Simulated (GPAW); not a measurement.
## MoW in GPAW: the effect of volume over the given one

MoW:

```
W Mo
1.0
     1.57928   -2.23430    0.00000
     1.57928    2.23430    0.00000
     0.00000    0.00000    4.48659
W Mo
1 1
Direct
  0.50000 0.50000 0.50000
  0.00000 0.00000 0.00000
```

The cell comes from a database or a generator and needn't be the stable form of this composition.

Alike in all runs:

```yaml
Program: GPAW 26.7.0
Task: Fermi surface
Functional: PBE
Potentials_or_basis: GPAW PAW data sets (gpaw-data 1.2.1)
Cutoff: 510 eV
Basis: pw
k_mesh: 10 × 10 × 6
Occupations: fermi-dirac, width 0.05 eV
Spin: no spin polarisation
```

| volume over the given one | pressure (GPa) |
| --- | --- |
| 1 | 2.2 |
| 0.95 | ? |
| 0.9 | 39.9 |
| 0.85 | 67.3 |
| 0.8 | 102.5 |
| 1.05 | -10.6 |

Question: What does the run with volume over the given one 0.95 give?

Answer: Pressure 18.6 GPa.

Worked out: A parabola through the other rows of the pressure, of slope -390 GPa per unit of volume over the given one there, gives 17.7 GPa, against the run's 18.6.

Caveats: the cutoff is short for stress and forces, so pressures can be off by a GPa or more; the cell as given lies far from equilibrium (some runs).

Run times: 6 timed runs behind this needed 1.9 to 2.3 min of wall time each (median 2.2 min), on one thread of Arm Neoverse V1. The hosts were shared with other jobs.
